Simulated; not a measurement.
**Li3Hg (Fm-3m): bands and what follows from them**

What do the bands of Li3Hg (Fm-3m) imply? The runs give the Fermi surface and transport coefficients.

Method: DFT PBEsol, scalar-relativistic, plane waves, PAW.

5 further runs of the same task are left out: 2 that didn't finish, 3 set aside as unsound or not needed. Runs told in other sessions of the task aren't counted.

### 1 Starting point

It takes space group Fm-3m (No. 225, cubic). The conventional cell has a = 6.561 Å, b = 6.561 Å, c = 6.561 Å, α = 90.00°, β = 90.00°, γ = 90.00°. Around Li (site symmetry -43m) lie 4 Li at 2.84 Å and 4 Hg at 2.84 Å. Li (site symmetry m-3m) is surrounded by 8 Li at 2.84 Å. Hg (site symmetry m-3m) is surrounded by 8 Li at 2.84 Å.

Structure file:

```cif
data_structure
_symmetry_space_group_name_H-M 'P 1'
_symmetry_Int_Tables_number 1
_cell_length_a 4.6393
_cell_length_b 4.6393
_cell_length_c 4.6393
_cell_angle_alpha 60.000
_cell_angle_beta 60.000
_cell_angle_gamma 60.000
_cell_volume 70.61
loop_
_atom_site_label
_atom_site_type_symbol
_atom_site_fract_x
_atom_site_fract_y
_atom_site_fract_z
_atom_site_occupancy
Li1 Li 0.25000 0.25000 0.25000 1
Li2 Li 0.75000 0.75000 0.75000 1
Li3 Li 0.50000 0.50000 0.50000 1
Hg1 Hg 0.00000 0.00000 0.00000 1
```

The cell is the deposited one, not relaxed. An earlier run on this cell at PBEsol gave -1.30 GPa at 17.652 Å³/atom (10×10×10 mesh), no gap.

### 2 Bands on a fine mesh, Fermi surface

Input file input.yaml:

```yaml
crystal:
  lattice:
    - [0.0, 3.2805002459, 3.2805002459]
    - [3.2805002459, 0.0, 3.2805002459]
    - [3.2805002459, 3.2805002459, 0.0]
  atoms:
    - { symbol: Li, position: [0.25, 0.25, 0.25] }
    - { symbol: Li, position: [0.75, 0.75, 0.75] }
    - { symbol: Li, position: [0.5, 0.5, 0.5] }
    - { symbol: Hg, position: [0.0, 0.0, 0.0] }
basis:
  ecutwfc: 420
  ecutrho_ratio: 4
kpoints:
  mp_grid: { grid: [10, 10, 10] }
hamiltonian:
  xc: pbesol
scf:
  occupations: { method: gaussian, width: 0.05 }
output:
  forces: true
  stress: true
  eigenvalues: true
  eigenstates:
    nscf_kmesh: { grid: [12, 12, 12] }
    de_dk: true
    e_range: [-2.5, 2.5]
  write_density: true
  write_potential: true
  elf: true
  volumetric_format: npy
```

Launch:

```bash
> dft run input.yaml --threads 4 --pin off --max-ram 9216MiB --backend cpu --events-out ev --progress --plain --runs-dir out
```

Standard output, shortened:

```text
Warning: RAYON_NUM_THREADS=4 ignored (pool sized by the plan → 4); use --threads N
[...]
Pseudopotentials: kind: paw
Pseudopotential: Li, paw, valence charge 3, recommended cutoff 420 eV (normal), Li.paw
Pseudopotential: Hg, paw, valence charge 20, recommended cutoff 420 eV (normal), Hg.paw
Functional definition: PBEsol
[...]
Crystal: 4 atoms, lattice volume = 70.607 Å³
Basis set: ecut = 420 eV, 1411 PW (Γ), exchange–correlation on 64×64×64 points (8 copies of the dense FFT grid, shifted against one another)
Bands: 19, of which v1, the nominal top of the filled ones, is band 15 counted from 1 (14 counted from 0)
Symmetry: 48 space group operations
Space group: Fm-3m (ITA 225), of the structure as read, at distance tolerance 4.1e-5 Å
k-points: 47 of 1000
[...]
SCF iter   1: F=—  HF=-14278.211497 eV  |F-HF|=—  |Δ(HF+E_count)|=         —  Δρ=2.26e-3  dr2=3.33e-3  ethr=1.77e-3  ⟨swp⟩=4.9  Hψ=3693  notcnv=0
[...]
SCF iter   9: F=-14278.208866 eV  HF=-14278.208866 eV  |F-HF|=5.46e-12  |Δ(HF+E_count)|=  2.18e-11  Δρ=6.71e-8  dr2=4.89e-12  ethr=1.00e-12  ⟨swp⟩=6.8  Hψ=3617  notcnv=0
[...]
NSCF: frozen V_eff on 72 k-points
SCF converged after 9 iterations
Free energy (F): -14278.208866 eV
[...]
E sigma→0 (E₀):  -14278.207607 eV
Entropy (-TS):   -0.002519 eV (-0.630 meV/atom)
Fermi energy:    6.198471 eV
[...]
--- Forces (eV/Å), atoms counted from 1 ---
  atom   1  Li     0.00000000    -0.00000000     0.00000000
  atom   2  Li     0.00000000    -0.00000000     0.00000000
  atom   3  Li     0.00000000    -0.00000000    -0.00000000
  atom   4  Hg    -0.00000000     0.00000000    -0.00000000
[...]
--- Stress (GPa, compression-positive) ---
       -1.298025       0.000000      -0.000000
        0.000000      -1.298025       0.000000
       -0.000000      -0.000000      -1.298025
  P = ⅓ Tr σ = -1.2980 GPa (-12.980 kbar)
--- Band table (eV; the first three rows and the last of 47) ---
  k-point 0: bands = ["-109.0983", "-57.4520", "-57.4520", "-57.4520", "-39.6522", "-39.2657", "-39.2575", "-0.9698", "-0.9698", "-0.9698", "-0.8064", "-0.8064", "-0.2459", "9.3562", "9.3562", "9.3562", "10.7844", "10.7844", "10.7844"]
[...]
--- Fermi surface from the table of eigenstates, both spin states counted (twice the sheets' area in a run without spin) ---
  How far the three rows differ hints at the mesh's error and does not bound it.
  reading                E - E_F (eV)   area (Å⁻²)  resistivity times mean free path along x, y, z (Ω·m²), under one mean free path over the surface
  by tetrahedra                0.0143       30.515  1.0018e-15  1.0018e-15  1.0018e-15
  by the states' slopes  not read: the table lacks a row of a band that the level cuts (widen output.eigenstates.e_range, raise output.eigenstates.top_band)
  on every second point        0.0538       29.853  1.0241e-15  1.0241e-15  1.0241e-15
```

Wall time 1.2 s (4 threads of Intel Xeon 6975P-C (Granite Rapids), shared host); peak memory 0.44 GiB.

This gives: volume 17.652 Å³/atom, pressure -1.30 GPa, no gap.

Bands that cross the Fermi level on the 12×12×12 mesh (edges cut at 2.5 eV from it):

| spin | band | lowest (eV) | highest (eV) |
| --- | --- | --- | --- |
| both | 14 | -2.37 | 2.26 |
| both | 15 | -1.20 | 2.45 |
| both | 16 | -0.71 | 2.45 |

Axes a, b and c in the maps are those of this run's conventional cell (a, b, c = 6.561, 6.561, 6.561 Å).

Density in a lattice plane of the grid's cell (edges 6.56 and 6.56 Å, at 0.000 of the third edge), which holds Li and Hg.

Ten even steps from '0' (0.06 e/Å³) to '9' (17.50 e/Å³):
```
752000000001210000000025
221000000000000000000012
000000000000000000000000
000000000000000000000000
000000000000000000000000
000000000000000000000000
000000000000000000000000
000000000012221000000000
210000000025752000000001
520000000147974100000002
210000000025752000000001
000000000012221000000000
000000000000000000000000
000000000000000000000000
000000000000000000000000
000000000000000000000000
000000000000000000000000
221000000000000000000012
752000000001210000000025
974100000002520000000147
```
Columns run along the first of these edges and rows up along the second, over one cell in 24 and 20 even steps from the bottom left corner. Atoms in the plane (fractional): Li at (0.00, 0.50), Li at (0.50, 0.00), Hg at (0.00, 0.00), Hg at (0.50, 0.50).

ELF in the same plane.

Values, 12 rows by 12 columns:
```
0.52 0.45 0.32 0.38 0.27 0.02 0.38 0.04 0.27 0.38 0.32 0.45
0.34 0.32 0.35 0.38 0.38 0.27 0.18 0.27 0.38 0.38 0.35 0.32
0.38 0.38 0.38 0.35 0.38 0.38 0.38 0.38 0.38 0.35 0.38 0.38
0.18 0.27 0.38 0.38 0.35 0.32 0.34 0.32 0.35 0.38 0.38 0.27
0.38 0.02 0.27 0.38 0.32 0.45 0.52 0.45 0.32 0.38 0.27 0.04
1.00 0.38 0.18 0.38 0.34 0.52 0.80 0.52 0.34 0.38 0.18 0.38
0.38 0.04 0.27 0.38 0.32 0.45 0.52 0.45 0.32 0.38 0.27 0.02
0.18 0.27 0.38 0.38 0.35 0.32 0.34 0.32 0.35 0.38 0.38 0.27
0.38 0.38 0.38 0.35 0.38 0.38 0.38 0.38 0.38 0.35 0.38 0.38
0.34 0.32 0.35 0.38 0.38 0.27 0.18 0.27 0.38 0.38 0.35 0.32
0.52 0.45 0.32 0.38 0.27 0.04 0.38 0.02 0.27 0.38 0.32 0.45
0.80 0.52 0.34 0.38 0.18 0.38 1.00 0.38 0.18 0.38 0.34 0.52
```
Columns run along the first of these edges and rows up along the second, over one cell in 12 and 12 even steps from the bottom left corner. Atoms in the plane (fractional): Li at (0.00, 0.50), Li at (0.50, 0.00), Hg at (0.00, 0.00), Hg at (0.50, 0.50).

Both are smooth fields of the valence electrons: close to the nuclei they are not physical.

### 3 States of the whole zone by energy, transport at constant relaxation time

Changes to input.yaml since step 2:

```diff
@@ -23,9 +23,2 @@
   eigenvalues: true
-  eigenstates:
-    nscf_kmesh: { grid: [12, 12, 12] }
-    de_dk: true
-    e_range: [-2.5, 2.5]
-  write_density: true
-  write_potential: true
-  elf: true
-  volumetric_format: npy
+  states_by_energy: { minimum_broadening: 0.05 }
```

Launch:

```bash
> dft run input.yaml --threads 4 --pin off --max-ram 9216MiB --backend cpu --events-out ev --progress --plain --runs-dir out
```

Standard output, shortened:

```text
Warning: RAYON_NUM_THREADS=4 ignored (pool sized by the plan → 4); use --threads N
[...]
Pseudopotentials: kind: paw
Pseudopotential: Li, paw, valence charge 3, recommended cutoff 420 eV (normal), Li.paw
Pseudopotential: Hg, paw, valence charge 20, recommended cutoff 420 eV (normal), Hg.paw
Functional definition: PBEsol
[...]
Crystal: 4 atoms, lattice volume = 70.607 Å³
Basis set: ecut = 420 eV, 1411 PW (Γ), exchange–correlation on 64×64×64 points (8 copies of the dense FFT grid, shifted against one another)
Bands: 19, of which v1, the nominal top of the filled ones, is band 15 counted from 1 (14 counted from 0)
Symmetry: 48 space group operations
Space group: Fm-3m (ITA 225), of the structure as read, at distance tolerance 4.1e-5 Å
k-points: 47 of 1000
[...]
SCF iter   1: F=—  HF=-14278.211497 eV  |F-HF|=—  |Δ(HF+E_count)|=         —  Δρ=2.26e-3  dr2=3.33e-3  ethr=1.77e-3  ⟨swp⟩=4.9  Hψ=3693  notcnv=0
[...]
NSCF: frozen V_eff on 8 k-points
SCF converged after 6 iterations
Free energy (F): -14278.208866 eV
[...]
E sigma→0 (E₀):  -14278.207607 eV
Entropy (-TS):   -0.002519 eV (-0.630 meV/atom)
Fermi energy:    6.198484 eV
[...]
--- Forces (eV/Å), atoms counted from 1 ---
  atom   1  Li    -0.00000000     0.00000000     0.00000000
  atom   2  Li    -0.00000000    -0.00000000     0.00000000
  atom   3  Li     0.00000000    -0.00000000    -0.00000000
  atom   4  Hg    -0.00000000    -0.00000000    -0.00000000
[...]
--- Stress (GPa, compression-positive) ---
       -1.297902       0.000000      -0.000000
       -0.000000      -1.297902      -0.000000
        0.000000      -0.000000      -1.297902
  P = ⅓ Tr σ = -1.2979 GPa (-12.979 kbar)
--- Band table (eV; the first three rows and the last of 47) ---
  k-point 0: bands = ["-109.0980", "-57.4517", "-57.4517", "-57.4517", "-39.6526", "-39.2657", "-39.2575", "-0.9696", "-0.9696", "-0.9696", "-0.8062", "-0.8062", "-0.2458", "9.3562", "9.3562", "9.3562", "10.7844", "10.7844", "10.7844"]
[...]
```

It took 16 s on 4 threads of Intel Xeon 6975P-C (Granite Rapids), shared host; peak memory 0.88 GiB.

This gives: volume 17.652 Å³/atom, pressure -1.30 GPa, metallic.

A script then sums the file of states by energy over Fermi windows, for rigid-band transport at a constant relaxation time τ. Negative carriers are holes, and the chemical potential counts from the run's Fermi level:

| T (K) | electrons added (10¹⁹ cm⁻³) | chemical potential (eV) | σ/τ xx (10²⁰/Ω m s) | Seebeck xx (μV/K) | Lorenz xx (10⁻⁸ V²/K²) |
| --- | --- | --- | --- | --- | --- |
| 600 | 0 | 0.004 | 8.55 | -6 | 2.43 |
| 600 | 1 | 0.004 | 8.55 | -6 | 2.43 |
| 600 | -1 | 0.004 | 8.55 | -6 | 2.43 |
| 600 | 10 | 0.008 | 8.56 | -6 | 2.43 |
| 600 | -10 | 0.000 | 8.53 | -6 | 2.43 |
| 600 | 100 | 0.045 | 8.68 | -5 | 2.43 |
| 600 | -100 | -0.037 | 8.41 | -6 | 2.43 |
| 900 | 0 | 0.005 | 8.54 | -9 | 2.41 |
| 900 | 1 | 0.006 | 8.54 | -9 | 2.41 |
| 900 | -1 | 0.005 | 8.54 | -9 | 2.41 |
| 900 | 10 | 0.009 | 8.55 | -8 | 2.41 |
| 900 | -10 | 0.001 | 8.52 | -9 | 2.41 |
| 900 | 100 | 0.047 | 8.67 | -8 | 2.41 |
| 900 | -100 | -0.036 | 8.4 | -9 | 2.41 |

### 4 Summary of results

| quantity | value |
| --- | --- |
| Fermi-surface area, spins summed | 30.52 Å⁻² |
| resistivity × mean free path, xx and zz | 1.00, 1.00 × 10⁻¹⁵ Ω m² |
| largest S²σ/τ along x | at 900 K with 100 × 10¹⁹ cm⁻³ holes, S = -9 μV/K |

**Reading.** On the fine mesh the Fermi surface has sheets from 3 bands. Among the cases computed, S²σ/τ along x is largest at 900 K for hole doping of 100 × 10¹⁹ cm⁻³. That is the edge of the range tried, not a located peak. Spin–orbit coupling is left out, though the cell holds Hg; in elements this heavy it can shift levels and gaps by tenths of an eV.
